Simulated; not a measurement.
Band structure of RbH

```xyz
2
Lattice="0.0000 3.0185 3.0185 3.0185 0.0000 3.0185 3.0185 3.0185 0.0000" Properties=species:S:1:pos:R:3 pbc="T T T"
Rb    0.0000    0.0000    0.0000
H     3.0185    3.0185    3.0185
```

Atom numbers follow the list: Rb1, H2.

The cell is COD entry 9008709, as deposited and not checked against the literature; nothing was relaxed.

Computed with DFT, PBE, all-electron LAPW, scalar-relativistic.

The runs use a Γ-centred 9×9×9 k mesh, Fermi–Dirac smearing of 0.01 eV, basis error target 1 meV/atom, no spin polarisation.

Points in fractions of the reciprocal vectors of this cell: Γ (0, 0, 0), X (0.5, 0, 0.5), U (0.625, 0.25, 0.625), K (0.375, 0.375, 0.75), L (0.5, 0.5, 0.5), W (0.5, 0.25, 0.75). The path joins them by straight lines in the order Γ–X–U–K–Γ–L–W–X; legs that retrace an earlier one aren't tabulated. Energies are in eV from the top of the valence band.

Q: Metal or insulator at this level of theory?

A: An insulator or semiconductor: gap 2.92 eV, direct at L (0.5, 0.5, 0.5).

Q: Tabulate bands 6 to 12, counted from the lowest band of the run, along the path.

A: 
```csv
k (1/Å),point,band 6,band 7,band 8,band 9,band 10,band 11,band 12
0.00,Γ,-26.15,-10.04,-10.04,-10.04,-1.83,6.72,6.85
0.15,,-26.15,-10.07,-10.05,-10.05,-1.74,6.51,6.64
0.30,,-26.14,-10.14,-10.07,-10.07,-1.48,5.89,6.17
0.45,,-26.13,-10.23,-10.11,-10.11,-1.15,5.23,5.66
0.59,,-26.12,-10.33,-10.14,-10.14,-0.87,4.89,5.20
0.74,,-26.11,-10.40,-10.17,-10.17,-0.74,4.86,4.95
0.89,,-26.10,-10.45,-10.20,-10.20,-0.72,4.65,5.26
1.04,X,-26.10,-10.47,-10.20,-10.20,-0.72,4.58,5.45
1.09,,-26.10,-10.46,-10.21,-10.20,-0.71,4.59,5.44
1.15,,-26.10,-10.46,-10.22,-10.20,-0.69,4.60,5.42
1.20,,-26.10,-10.45,-10.23,-10.20,-0.66,4.60,5.38
1.25,,-26.10,-10.44,-10.25,-10.19,-0.61,4.60,5.34
1.30,,-26.10,-10.43,-10.27,-10.18,-0.55,4.58,5.29
1.36,,-26.10,-10.41,-10.29,-10.18,-0.49,4.52,5.24
1.41,U,-26.10,-10.39,-10.32,-10.17,-0.42,4.43,5.19
1.50,,-26.10,-10.39,-10.32,-10.17,-0.39,4.41,5.16
1.59,,-26.10,-10.38,-10.32,-10.18,-0.36,4.41,5.11
1.68,,-26.10,-10.38,-10.31,-10.18,-0.34,4.43,5.08
1.77,,-26.10,-10.38,-10.31,-10.18,-0.34,4.43,5.08
1.86,,-26.10,-10.38,-10.32,-10.18,-0.36,4.41,5.11
1.96,,-26.10,-10.39,-10.32,-10.17,-0.39,4.41,5.16
2.05,K,-26.10,-10.39,-10.32,-10.17,-0.42,4.43,5.19
2.20,,-26.10,-10.38,-10.33,-10.14,-0.27,4.10,5.08
2.36,,-26.11,-10.40,-10.26,-10.11,-0.30,3.97,5.08
2.52,,-26.12,-10.37,-10.19,-10.08,-0.58,4.25,5.25
2.68,,-26.13,-10.28,-10.13,-10.06,-1.00,4.87,5.59
2.83,,-26.14,-10.17,-10.08,-10.05,-1.42,5.68,6.08
2.99,,-26.15,-10.08,-10.05,-10.05,-1.72,6.43,6.60
3.15,Γ,-26.15,-10.04,-10.04,-10.04,-1.83,6.72,6.85
3.28,,-26.15,-10.07,-10.05,-10.05,-1.76,6.47,6.79
3.41,,-26.14,-10.14,-10.05,-10.05,-1.55,5.79,6.80
3.54,,-26.13,-10.25,-10.07,-10.07,-1.23,4.99,6.89
3.67,,-26.12,-10.35,-10.08,-10.08,-0.85,4.23,6.69
3.79,,-26.12,-10.45,-10.09,-10.09,-0.45,3.57,6.47
3.92,,-26.11,-10.51,-10.10,-10.10,-0.13,3.10,6.32
4.05,L,-26.11,-10.54,-10.10,-10.10,0.00,2.92,6.26
4.16,,-26.11,-10.53,-10.11,-10.10,-0.02,2.99,6.14
4.26,,-26.11,-10.51,-10.15,-10.11,-0.08,3.18,5.86
4.37,,-26.11,-10.48,-10.19,-10.13,-0.16,3.49,5.57
4.47,,-26.10,-10.44,-10.25,-10.15,-0.24,3.89,5.31
4.58,,-26.10,-10.40,-10.29,-10.18,-0.32,4.33,5.11
4.68,,-26.10,-10.36,-10.33,-10.21,-0.37,4.74,4.99
4.79,W,-26.10,-10.34,-10.34,-10.22,-0.39,4.95,4.95
4.86,,-26.10,-10.37,-10.31,-10.22,-0.41,4.86,5.05
4.94,,-26.10,-10.39,-10.28,-10.22,-0.46,4.78,5.15
5.01,,-26.10,-10.42,-10.25,-10.22,-0.53,4.71,5.24
5.08,,-26.10,-10.44,-10.23,-10.21,-0.60,4.65,5.32
5.16,,-26.10,-10.45,-10.22,-10.21,-0.66,4.61,5.39
5.23,,-26.10,-10.46,-10.21,-10.20,-0.71,4.59,5.43
5.31,X,-26.10,-10.47,-10.20,-10.20,-0.72,4.58,5.45
```

Kohn–Sham gaps of semilocal functionals usually fall short of measured ones.

The run behind this (2 atoms in its input) took 4.5 s of wall time on one thread of Intel Xeon Platinum 8488C (Sapphire Rapids). Command: `dft run input.yaml --threads 1 --pin off --max-ram 2048MiB --backend cpu --events-out ev --progress --plain --runs-dir out`. The host was shared, and the program was a development build.
